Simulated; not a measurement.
# I: the effect of target pressure

Crystal: I.

```
I
1.0
     0.00000    2.36560    3.90984
     2.19225    0.00000    3.90984
     2.19225    2.36560    0.00000
I
1
Direct
  0.00000 0.00000 0.00000
```

Alike in all runs:

```yaml
Program: an electronic-structure code
Task: relaxation of cell and atoms
Functional: PBEsol
Potentials_or_basis: all-electron LAPW, scalar-relativistic
Basis_error_allowed: 0.001 eV/atom
k_mesh: 9 × 9 × 9
Occupations: fermi-dirac, width 0.05 eV
Spin: no spin polarisation
```

Each run relaxes the cell or the atoms first.

| target pressure | relaxed volume (Å³/atom) |
| --- | --- |
| 0 GPa | 37.44 |
| 5 GPa | 30.60 |
| 10 GPa | ? |
| 20 GPa | 24.80 |
| 30 GPa | 22.54 |

What does the run with target pressure 10 GPa give?

Relaxed volume 27.94 Å³/atom.

Worked out: A parabola through the other rows of the relaxed volume, of slope -0.632 Å³/atom per GPa there, gives 28.44 Å³/atom, against the run's 27.94.

Caveats: the volume moved by over 15 % (some runs); an odd number of electrons without spin polarisation forces a metal (some runs); a magnetic or distorted state may lie lower (some runs).

Time and hardware: 5 timed runs behind this (PBEsol cell relaxation) needed 1.9 to 5 min of wall time each (median 2.4 min), on one thread of Intel Xeon at 2.5 GHz (Skylake/Cascade Lake). The hosts were shared, so the times are rough. The program was a development build.
